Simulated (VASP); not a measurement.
# MgSi (P4/mmm) in VASP: further runs, part 2 of 2

VASP 6.6.1. The steps go on from the part before.

**3. Single point, HSE(alpha, omega)**

Input file POSCAR:

```
MgSi
1.0
    2.9083940000      0.0000000000      0.0000000000
    0.0000000000      2.9083940000      0.0000000000
    0.0000000000      0.0000000000      4.1034270000
Si Mg
1 1
Direct
    0.5000000000      0.5000000000      0.5000000000
    0.0000000000      0.0000000000      0.0000000000
```

Input file INCAR.step1:

```
PREC = Accurate
ENCUT = 520
EDIFF = 1E-5
ISMEAR = -1
SIGMA = 0.05
LREAL = False
LASPH = True
NELM = 60
ALGO = Normal
ISIF = 2
LWAVE = True
LCHARG = False
NBANDS = 10
GGA = PE
```

Input file INCAR.step2:

```
PREC = Accurate
ENCUT = 520
EDIFF = 1E-7
ISMEAR = -1
SIGMA = 0.05
LREAL = False
LASPH = True
NELM = 60
ALGO = Normal
ISIF = 2
LWAVE = False
LCHARG = False
GGA = PE
LHFCALC = True
HFSCREEN = 0.2
AEXX = 0.25
PRECFOCK = Fast
NBANDS = 10
ISTART = 1
```

Input file KPOINTS:

```
regular mesh
0
Gamma
  5 5 4
```

Potentials or basis: VASP PAW PBE potentials, release 64 (Si, Mg).

Command:

```sh
$ cat potpaw_PBE.64/Si/POTCAR potpaw_PBE.64/Mg/POTCAR > POTCAR
$ cp INCAR.step1 INCAR
$ mpirun -np 1 vasp_std > vasp.out
$ cp INCAR.step2 INCAR
$ mpirun -np 1 vasp_std > vasp.out
```

OUTCAR:

```text
PREC = Accurate
   ENCUT = 520
   EDIFF = 1E-7
   ISMEAR = -1
   LREAL = False
   LASPH = True
   NELM = 60
   ISIF = 2
   GGA = PE
   LHFCALC = True
   HFSCREEN = 0.2
   AEXX = 0.25
   PRECFOCK = Fast
   ISTART = 1

 ion  position               nearest neighbor table
   1  0.500  0.500  0.500-   2 2.90   2 2.90   2 2.90   2 2.90   2 2.90   2 2.90   2 2.90   2 2.90

   2  0.000  0.000  0.000-   1 2.90   1 2.90   1 2.90   1 2.90   1 2.90   1 2.90   1 2.90   1 2.90

  LATTYP: Found a simple tetragonal cell.
 ALAT       =     2.9083940000
 C/A-ratio  =     1.4108910278

  Lattice vectors:

 A1 = (   2.9083940000,   0.0000000000,   0.0000000000)
 A2 = (   0.0000000000,   2.9083940000,   0.0000000000)
 A3 = (   0.0000000000,   0.0000000000,   4.1034270000)

Analysis of symmetry for initial positions (statically):
=====================================================================
 Subroutine PRICEL returns:
 Original cell was already a primitive cell.

 Routine SETGRP: Setting up the symmetry group for a
 simple tetragonal supercell.

 Subroutine GETGRP returns: Found 16 space group operations
[... 173 lines left out ...]

 k-point     1 :       0.0000    0.0000    0.0000
  band No.  band energies     occupation
      1      -6.7054      2.00000
      2       2.7175      2.00000
      3       5.1347      2.00000
      4      11.0722      0.00000
      5      11.0722      0.00000
      6      12.0666      0.00000
      7      15.2517      0.00000
      8      19.6325      0.00000
      9      19.6325      0.00000
     10      20.0239      0.00000
[... 209 lines left out ...]
 k-point    18 :       0.4000    0.4000    0.5000
  band No.  band energies     occupation
      1       0.0713      2.00000
      2       3.6778      2.00000
      3       3.8066      2.00000
      4       4.7928      2.00000
      5       7.9687      0.00000
      6       8.5274      0.00000
      7       9.4901      0.00000
      8      13.5734      0.00000
      9      19.5279      0.00000
     10      20.6655      0.00000

------------------------ aborting loop because EDIFF is reached ----------------------------------------

  FORCE on cell =-STRESS in cart. coord.  units (eV):
  Direction    XX          YY          ZZ          XY          YZ          ZX
  --------------------------------------------------------------------------------------
  -------------------------------------------------------------------------------------
  Total       -0.5376076     -0.5376076      0.5865568      0.0000000      0.0000000      0.0000000
  in kB      -24.8154871    -24.8154871     27.0749367      0.0000000      0.0000000      0.0000000
  external PRESSURE =      -7.5186792 kB  Pullay stress =       0.0000000 kB

 VOLUME and BASIS-vectors are now :
 -----------------------------------------------------------------------------
  energy-cutoff  :      520.00
  volume of cell :       34.71
      direct lattice vectors                 reciprocal lattice vectors
     2.908394000  0.000000000  0.000000000     0.343832369  0.000000000  0.000000000
     0.000000000  2.908394000  0.000000000     0.000000000  0.343832369  0.000000000
     0.000000000  0.000000000  4.103427000     0.000000000  0.000000000  0.243698743

 POSITION                                       TOTAL-FORCE (eV/Angst)
 -----------------------------------------------------------------------------------
      1.45420      1.45420      2.05171         0.000000      0.000000      0.000000
      0.00000      0.00000      0.00000         0.000000      0.000000      0.000000
 -----------------------------------------------------------------------------------
    total drift:                                0.000171     -0.000001     -0.000305

  FREE ENERGIE OF THE ION-ELECTRON SYSTEM (eV)
  ---------------------------------------------------
  free  energy   TOTEN  =        -7.3629975166 eV

  energy  without entropy=       -7.3548148272  energy(sigma->0) =       -7.35890617
```

OUTCAR.step1:

```text
PREC = Accurate
   ENCUT = 520
   EDIFF = 1E-5
   ISMEAR = -1
   LREAL = False
[... 450 lines left out ...]
      1.45420      1.45420      2.05171         0.000000      0.000000      0.000000
      0.00000      0.00000      0.00000         0.000000      0.000000      0.000000
 -----------------------------------------------------------------------------------
    total drift:                               -0.000000     -0.000000     -0.000000

  FREE ENERGIE OF THE ION-ELECTRON SYSTEM (eV)
  ---------------------------------------------------
  free  energy   TOTEN  =        -6.5923651625 eV

  energy  without entropy=       -6.5787870860  energy(sigma->0) =       -6.58557612
```

OSZICAR.step1:

```text
N       E                     dE             d eps       ncg     rms          rms(c)
DAV:   1     0.363951989133E+01    0.36395E+01   -0.24086E+03   376   0.459E+02
DAV:   2    -0.634485677841E+01   -0.99844E+01   -0.96296E+01   452   0.603E+01
DAV:   3    -0.670303634098E+01   -0.35818E+00   -0.35111E+00   446   0.958E+00
DAV:   4    -0.670512687811E+01   -0.20905E-02   -0.20902E-02   446   0.867E-01
DAV:   5    -0.670514080117E+01   -0.13923E-04   -0.13922E-04   446   0.679E-02    0.242E+00
DAV:   6    -0.662207433126E+01    0.83066E-01   -0.99174E-02   402   0.104E+00    0.142E+00
DAV:   7    -0.659433197313E+01    0.27742E-01   -0.57780E-02   410   0.878E-01    0.322E-01
DAV:   8    -0.659242210724E+01    0.19099E-02   -0.28244E-03   410   0.272E-01    0.988E-02
DAV:   9    -0.659237095008E+01    0.51157E-04   -0.12783E-04   430   0.567E-02    0.562E-02
DAV:  10    -0.659236516248E+01    0.57876E-05   -0.11222E-05   310   0.149E-02
   1 F= -.65923652E+01 E0= -.65855761E+01  d E =-.135781E-01
```

It took 2.1 min on 1 thread of AMD EPYC 7R43 (Zen 3), shared host; peak memory 0.21 GiB.

Results:

* Free energy: -7.3630 eV
* Pressure: -0.8 GPa
* Band gap on the k mesh: none (metal or under the smearing width)

Caveat: the k mesh is coarse (spacing up to 0.43 Å⁻¹), so the values aren't converged, least of all with exact exchange; the PAW data sets were made with another functional, which shifts forces and pressure a little.

**4. Single point, HSE(alpha, omega)**

POSCAR is that of step 3.

INCAR.step1 is that of step 3.

INCAR.step2, as its differences from that of step 3:

```diff
@@ -15,3 +15,3 @@
 HFSCREEN = 0.2
-AEXX = 0.25
+AEXX = 0.3
 PRECFOCK = Fast
```

KPOINTS is that of step 3.

Command:

```sh
$ cat potpaw_PBE.64/Si/POTCAR potpaw_PBE.64/Mg/POTCAR > POTCAR
$ cp INCAR.step1 INCAR
$ mpirun -np 1 vasp_std > vasp.out
$ cp INCAR.step2 INCAR
$ mpirun -np 1 vasp_std > vasp.out
```

Wall time 2.8 min (1 thread of AMD EPYC 7R43 (Zen 3), shared host); peak memory 0.22 GiB.

It converged, with:

```
Free energy            : -7.5234 eV
Pressure               : -1.0 GPa
Band gap on the k mesh : none (metal or under the smearing width)
```

Stress tensor (GPa, compression positive):
```
-2.68  0.00  0.00
 0.00 -2.68  0.00
 0.00  0.00  2.47
```

Levels at points of the mesh, in eV from the Fermi level:
| k point | band 1 | band 2 | band 3 | band 4 | band 5 | band 6 |
| --- | --- | --- | --- | --- | --- | --- |
| (0.00, 0.00, 0.00) | -13.20 | -3.58 | -1.05 | 5.01 | 5.01 | 5.99 |
| (0.00, 0.00, 0.50) | -12.06 | -8.42 | 5.61 | 5.61 | 7.48 | 8.50 |

Caveat: the k mesh is coarse (spacing up to 0.43 Å⁻¹), so the values aren't converged, least of all with exact exchange; the PAW data sets were made with another functional, which shifts forces and pressure a little.

**5. Overview**

| share of exact exchange | gap on the mesh (eV) | pressure (GPa) |
| --- | --- | --- |
| 0.2 | none | -0.5 |
| 0.25 | none | -0.8 |
| 0.3 | none | -1.0 |

Alike in all rows: task single point; level HSE(alpha, omega); potentials or basis VASP PAW PBE potentials, release 64 (Si, Mg); no spin polarisation; cell as given; k mesh 5 × 5 × 4; cutoff (eV) 520; smearing fermi-dirac 0.05 eV; the mesh is coarse, so values aren't converged.

Caveats: all runs use coarse meshes; the PAW data sets were made with another functional, which shifts forces and pressure a little.

Total energies depend on the potentials used, so only differences within one code and one set of settings carry meaning.
